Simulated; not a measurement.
# HfC: LAPW beside PAW

The same cell of HfC is computed with full-potential LAPW, PAW with frozen cores and all-electron PAW on datasets made for the crystal, to set the results side by side.

Program: an electronic-structure code. Level of theory: DFT LDA, scalar-relativistic. These are calculated values, not measurements.

**Experimental background.**

Hafnium carbide has the rock-salt structure ($Fm\bar{3}m$), with carbon in the octahedral holes of a face-centred cubic hafnium lattice and strong Hf–C bonds of mixed covalent, ionic and metallic character. The phase tolerates many carbon vacancies and its properties shift with carbon content, so the compiled values below are not fine tests of a calculation on stoichiometric HfC.

Reference works give the cubic cell edge as $4.638$ Å [7] and $4.64$ Å [9]; a third prints $4.641$ under the unit kX [8], though the number fits ångströms. At room temperature, zero-point motion and thermal expansion together enlarge the cell by roughly 0.1–0.2% over a static lattice, which is more than these values differ among themselves. The compiled X-ray density is $12.67$ g/cm³ [12], and a handbook gives $12.7$ g/cm³ [11]. An older handbook figure of $12.2$ g/cm³ [10] is too low for the ideal crystal with this cell.

The stiffness of the Hf–C network shows in the elastic modulus, measured by nanoindentation on a hot-pressed polycrystal at room temperature as $428 \pm 32$ GPa [1]. Compiled moduli are $433$ GPa [3] and $464$ GPa [2], the latter for hard-coating material, with a Poisson ratio of $0.18$ [2]. The first lies within the measured uncertainty and the second just above it.

Compiled mean linear expansion coefficients are $6.59 \times 10^{-6}$ K⁻¹ over 0–1200 °C [13] and $6.6 \times 10^{-6}$ K⁻¹ over 20–1500 °C [14]. An older value of $5.60 \times 10^{-6}$ K⁻¹ over 20–1000 °C [9] is low beside later measurements.

For the enthalpy of formation from the elements, compilations give $-230.1$ kJ/mol [4], $-251.04$ kJ/mol at 298 K [6] and $-60.1$ kcal/mol at 298.15 K [5]. The last two nearly coincide once converted, but both may be too negative.

In X-ray photoemission from an oxygen-deficient hafnium oxide film annealed in vacuum, a C 1s component at $282$ eV is attributed to Hf–C bonds, supported by new Hf 4f doublets [15]. It belongs to a carbide surface layer, not to bulk HfC.

Sources

[1] "High-entropy high-hardness metal carbides discovered by entropy descriptors" (2018, arXiv:1811.07730)
[2] a printed reference work, on hard coating materials and their mechanical thermal properties
[3] a printed reference work, on properties of hard compounds for cemented carbide tools
[4] a printed reference work, on thermochemical data of elements and inorganic compounds
[5] a printed reference work, on standard thermochemical properties of inorganic compounds
[6] a printed reference work, on heats of formation of ceramic compounds
[7] a printed reference work, on crystal data of ultrahigh-temperature ceramics and nitrides
[8] a printed reference work, on carbide, nitride and boride phases in superalloys
[9] a printed reference work, on properties of boride, silicide and carbide ceramics
[10] a printed reference work, on composition and properties of non-oxide ceramics
[11] a printed reference work, on thermal and electrical properties of inorganic compounds
[12] a printed reference work, on densities of metal borides and carbides
[13] a printed reference work, on physical properties of refractory transition metal compounds
[14] a printed reference work, on ultra-high temperature boride and carbide ceramics properties
[15] "Hafnium carbide formation in oxygen deficient hafnium oxide thin films" (2016, arXiv:1606.08227)

This is context; the session makes no direct comparison.

## (1) Starting point

Symmetry: Fm-3m, No. 225, cubic system. The conventional cell has a = 4.650 Å, b = 4.650 Å, c = 4.650 Å, α = 90.00°, β = 90.00°, γ = 90.00°. Around Hf (site symmetry m-3m) lie 6 C at 2.33 Å. Around C (site symmetry m-3m) lie 6 Hf at 2.33 Å.

Structure file:

```cif
data_structure
_symmetry_space_group_name_H-M 'Fm-3m'
_symmetry_Int_Tables_number 225
_cell_length_a 4.6500
_cell_length_b 4.6500
_cell_length_c 4.6500
_cell_angle_alpha 90.000
_cell_angle_beta 90.000
_cell_angle_gamma 90.000
_cell_volume 100.54
loop_
_atom_site_label
_atom_site_type_symbol
_atom_site_symmetry_multiplicity
_atom_site_Wyckoff_symbol
_atom_site_fract_x
_atom_site_fract_y
_atom_site_fract_z
_atom_site_occupancy
Hf1 Hf 4 b 0.50000 0.00000 0.00000 1
C1 C 4 a 0.00000 0.00000 0.00000 1
```

The file gives the conventional cell by its symmetry; the runs use the cell typed in the input.

The cell comes from a crystallographic database entry that wasn't checked; take it as a given geometry, which may be far from equilibrium.

Atoms are numbered in the order of the input: Hf1, C2.

## (2) Full-potential LAPW

input.yaml reads:

```yaml
crystal:
  lattice:
    - [0.0, 2.325, 2.325]
    - [2.325, 0.0, 2.325]
    - [2.325, 2.325, 0.0]
  atoms:
    - { symbol: Hf, position: [0.5, 0.5, 0.5] }
    - { symbol: C, position: [0.0, 0.0, 0.0] }
kpoints:
  mp_grid: { grid: [12, 12, 12] }
  band_path:
    path:
      - [0.0, 0.0, 0.0]
      - [0.5, 0.0, 0.5]
      - [0.625, 0.25, 0.625]
      - [0.375, 0.375, 0.75]
      - [0.0, 0.0, 0.0]
      - [0.5, 0.5, 0.5]
      - [0.5, 0.25, 0.75]
      - [0.5, 0.0, 0.5]
    npoints: 14
scf:
  occupations: { method: fermi_dirac, width: 0.05 }
hamiltonian:
  xc: lda
  pseudopotentials: { kind: all_electron, lapw: { basis_error: 0.00025 } }
output:
  forces: true
  stress: true
  eigenvalues: true
  populations: true
  dos: { projected: true, de: 0.2, e_range: [-14, 8] }
```

On the command line:

```
dft run input.yaml --threads 1 --pin off --max-ram 3072MiB --backend cpu --events-out ev --progress --plain --runs-dir out
```

The log of the run:

```text
Hf: projections on atomic orbitals take those of the free atom 1s2 2s2 2p6 3s2 3p6 3d10 4s2 4p6 4d10 4f14 5s2 5p6 5d2 6s2, of charge +0.00 (hamiltonian.pseudopotentials.projection_atoms)
C: projections on atomic orbitals take those of the free atom 1s2 2s2 2p2, of charge +0.00 (hamiltonian.pseudopotentials.projection_atoms)
LAPW: plane waves up to 9.636 Å⁻¹, error target 2.5e-4 eV per atom; small_component_spin mean_spin; C in spheres of 0.963 Å, 6 of its electrons in bands, Dirac shells []; Hf in spheres of 1.362 Å, 42 of its electrons in bands, Dirac shells []
Engine: dft
Pseudopotentials: kind: all_electron
Pseudopotential: Hf, LAPW, valence charge 42, Koelling and Harmon's equation, gaussian nucleus
Pseudopotential: C, LAPW, valence charge 6, Koelling and Harmon's equation, gaussian nucleus
Functional definition: SPW92
  exchange = slater_x
  correlation = pw_c
Crystal: 2 atoms, lattice volume = 25.136 Å³
Basis set: ecut = 353.7728739192246 eV, 339 PW (Γ), exchange–correlation at level 2
Bands: 29, of which v1, the nominal top of the filled ones, is band 24 counted from 1 (23 counted from 0)
Symmetry: 48 space group operations
Space group: Fm-3m (ITA 225), of the structure as read, at distance tolerance 2.9e-5 Å
k-points: 72 of 1728
Non-local potential: Hf, projectors of the file, none
Non-local potential: C, projectors of the file, none
Initial density: superposition of atomic densities (chi_scale 0.1, normalization cell, long waves kept (reshape's long-wave potential 0.00 eV rms))
Initial wavefunctions: plane waves of lowest kinetic energy (no species holds an atomic orbital)
Functional: x = slater, c = lda
iter 1 solved again at ethr=1.23e-2 eV; its pass at ethr=1.00e-1 eV (dr2=5.91e0 eV) is discarded
SCF iter   1: F=—  HF=-411038.877686 eV  |F-HF|=—  |Δ(HF+E_count)|=         —  Δρ=1.29e-1  dr2=5.91e0  ethr=1.23e-2  ⟨swp⟩=2.0  Hψ=12481  notcnv=0
preconditioner: auto → none  [insulator: Δε(μ)=0.277 eV  Ē_g=18.058 eV  σ=0.050 eV  W_gap=0.58  n_scr=14 (ndim 8)  ℏωp=39.2 eV  f_vac=0.000  D(μ)=0.09/eV (n_scr^D=0)  ε∞_Penn≈5.7]
SCF iter   2: F=—  HF=-411038.025848 eV  |F-HF|=—  |Δ(HF+E_count)|=   8.52e-1  Δρ=8.47e-2  dr2=2.29e0  ethr=1.23e-2  ⟨swp⟩=3.0  Hψ=6376  notcnv=0
iter 3 solved again at ethr=4.51e-5 eV; its pass at ethr=4.77e-3 eV (dr2=2.16e-2 eV) is discarded
SCF iter   3: F=—  HF=-411036.866773 eV  |F-HF|=—  |Δ(HF+E_count)|=    1.16e0  Δρ=1.15e-2  dr2=2.17e-2  ethr=4.51e-5  ⟨swp⟩=2.0  Hψ=10957  notcnv=0
SCF iter   4: F=—  HF=-411036.855500 eV  |F-HF|=—  |Δ(HF+E_count)|=         —  Δρ=5.03e-3  dr2=5.25e-3  ethr=4.51e-5  ⟨swp⟩=2.0  Hψ=6310  notcnv=0
the basis was enlarged: its passes take 379.8 KiB over the memory plan, 1 of 1 planned eigensolver slots
SCF iter   5: F=—  HF=-411036.853434 eV  |F-HF|=—  |Δ(HF+E_count)|=   2.07e-3  Δρ=1.09e-3  dr2=1.58e-4  ethr=1.09e-5  ⟨swp⟩=2.0  Hψ=6293  notcnv=0
SCF iter   6: F=—  HF=-411036.853029 eV  |F-HF|=—  |Δ(HF+E_count)|=   4.05e-4  Δρ=3.44e-4  dr2=2.18e-5  ethr=3.29e-7  ⟨swp⟩=2.2  Hψ=6339  notcnv=0
SCF iter   7: F=—  HF=-411036.852951 eV  |F-HF|=—  |Δ(HF+E_count)|=   7.84e-5  Δρ=1.54e-5  dr2=4.61e-8  ethr=4.55e-8  ⟨swp⟩=3.0  Hψ=6509  notcnv=0
SCF iter   8: F=-411036.852950 eV  HF=-411036.852950 eV  |F-HF|=4.07e-9  |Δ(HF+E_count)|=   1.76e-7  Δρ=4.34e-6  dr2=2.65e-9  ethr=9.60e-11  ⟨swp⟩=3.0  Hψ=6585  notcnv=0
SCF 1 converged in 8 iterations: F = -411036.852950 eV  dr2 = 2.65e-9
NSCF: frozen V_eff on 99 k-points
SCF converged after 8 iterations
Free energy (F): -411036.852950 eV
Harris-Foulkes:  -411036.852950 eV  (|F-HF|=4.07e-9)
Internal energy: -411036.850539 eV  (E = F + TS)
E sigma→0 (E₀):  -411036.851745 eV
Entropy (-TS):   -0.002411 eV (-1.206 meV/atom)
Fermi energy:    20.166660 eV
--- Per-component energies (eV) ---
  E_band       = -4280.699504
  E_kinetic    = 457106.712183
  E_xc         = -8308.184069
  E_electrostatic = -859835.378654  (all electrons and nuclei)
  E_smearing   = -0.002411  (= −TS)
  E_closure    = 0.000000  (closes the sum)
  E_atoms      = -411016.586406  (free atoms, spherical and without spin; not in F)
  Σ components = -411036.852950   (vs F -411036.852950, Δ=0.00e0)
  Basis errors (estimates in eV, not in F): energy 8.9e-5 per atom: plane waves 7.9e-5 (4.4e-5 summed), levels above the bands 1.8e-62, relativity 5.3e-9, radial functions 1.0e-5, core shells 1.3e-7; eigenvalues (radial functions only) 1.1e-6; not estimated: angular momenta, meshes, grids; target (lapw.basis_error) 2.5e-4; muffin-tin radii C 0.963 Å, Hf 1.362 Å
--- Forces (eV/Å), atoms counted from 1 ---
  atom   1  Hf    -0.00000000     0.00000000    -0.00000000
  atom   2  C      0.00000000    -0.00000000    -0.00000000
  max |Σ_I F_I| component: 1.95e-29 eV/Å
--- Stress (GPa, compression-positive) ---
      -11.776801      -0.000000       0.000000
       -0.000000     -11.776801      -0.000000
        0.000000      -0.000000     -11.776801
  P = ⅓ Tr σ = -11.7768 GPa (-117.768 kbar)
--- Band table (eV; the first three rows and the last of 72) ---
  k-point 0: bands = ["-351.6246", "-351.6246", "-351.6246", "-241.6065", "-180.0111", "-180.0111", "-180.0111", "-179.9940", "-179.9940", "-40.9589", "-9.4185", "-9.4185", "-9.4185", "7.9495", "9.0222", "9.0312", "9.0312", "9.0312", "9.1120", "9.1120", "9.1120", "21.2087", "21.2087", "21.2087", "21.4087", "21.4087", "21.4087", "23.4281", "23.4281"]
  k-point 1: bands = ["-351.6246", "-351.6246", "-351.6246", "-241.6065", "-180.0111", "-180.0111", "-180.0111", "-179.9940", "-179.9940", "-40.9562", "-9.4672", "-9.4233", "-9.4233", "8.1194", "9.0247", "9.0353", "9.0353", "9.0362", "9.1082", "9.1082", "9.1122", "20.0659", "20.3884", "20.3884", "21.7465", "21.7465", "22.1395", "24.2657", "24.2657"]
  k-point 2: bands = ["-351.6246", "-351.6246", "-351.6246", "-241.6065", "-180.0111", "-180.0111", "-180.0111", "-179.9940", "-179.9940", "-40.9488", "-9.5978", "-9.4361", "-9.4361", "8.5762", "9.0319", "9.0464", "9.0464", "9.0797", "9.0982", "9.0982", "9.1126", "18.6190", "19.3085", "19.3085", "22.2802", "22.2802", "22.6341", "25.8460", "25.8460"]
  k-point 71: bands = ["-351.6246", "-351.6246", "-351.6246", "-241.6065", "-180.0111", "-180.0111", "-180.0111", "-179.9940", "-179.9940", "-40.9046", "-9.8384", "-9.8384", "-9.6655", "9.0241", "9.0548", "9.0600", "9.0600", "9.0807", "9.0867", "9.0867", "10.7067", "17.1500", "17.4354", "17.4354", "23.7416", "23.7416", "26.7375", "27.0844", "28.3551"]
--- Löwdin populations: 2 sites ---
  site symbol       q [e]
     0     Hf     71.2918
     1      C      6.6745
  spilling = 0.000433 (of n_electrons = 78.000000)
```

Run time: 19 s. Hardware: 1 thread of Intel Xeon 6975P-C (Granite Rapids), shared host; peak memory 0.48 GiB.

In short: pressure -11.78 GPa; no gap.

At the corners of the path (eV, zero at the Fermi level):

| point | band 21 | band 22 | band 23 | band 24 | band 25 | band 26 | band 27 |
| --- | --- | --- | --- | --- | --- | --- | --- |
| Γ | -11.05 | 1.04 | 1.04 | 1.04 | 1.24 | 1.24 | 1.24 |
| X | -10.30 | -2.59 | -1.88 | -0.07 | -0.07 | 5.18 | 6.56 |
| U | -9.56 | -3.54 | -2.74 | -1.66 | 1.50 | 5.61 | 6.02 |
| K | -9.56 | -3.54 | -2.74 | -1.66 | 1.50 | 5.61 | 6.02 |
| Γ | -11.05 | 1.04 | 1.04 | 1.04 | 1.24 | 1.24 | 1.24 |
| L | -8.26 | -6.20 | -3.05 | -3.05 | 5.14 | 5.14 | 5.62 |
| W | -9.46 | -3.02 | -2.73 | -2.73 | 3.57 | 3.57 | 6.57 |
| X | -10.30 | -2.59 | -1.88 | -0.07 | -0.07 | 5.18 | 6.56 |

States per cell in windows of 1 eV (zero at the Fermi level; grid of 0.20 eV, so sharp peaks spill over the borders):

```
from  to  total  Hf 5d  C 2p  C 2s
 -10  -9   1.21   0.35  0.02  0.65
  -9  -8   0.37   0.07  0.00  0.25
  -8  -7   0.00   0.00  0.00  0.00
  -7  -6   0.00   0.00  0.00  0.00
  -6  -5   0.22   0.08  0.10  0.01
  -5  -4   0.76   0.27  0.37  0.03
  -4  -3   0.73   0.22  0.41  0.02
  -3  -2   2.74   1.14  1.48  0.03
  -2  -1   1.12   0.49  0.59  0.01
  -1   0   0.41   0.13  0.26  0.00
   0   1   0.30   0.13  0.16  0.00
   1   2   0.51   0.34  0.15  0.01
   2   3   0.67   0.48  0.16  0.01
   3   4   0.89   0.66  0.17  0.02
   4   5   1.27   1.00  0.19  0.02
```

[end of part 1 of 2]
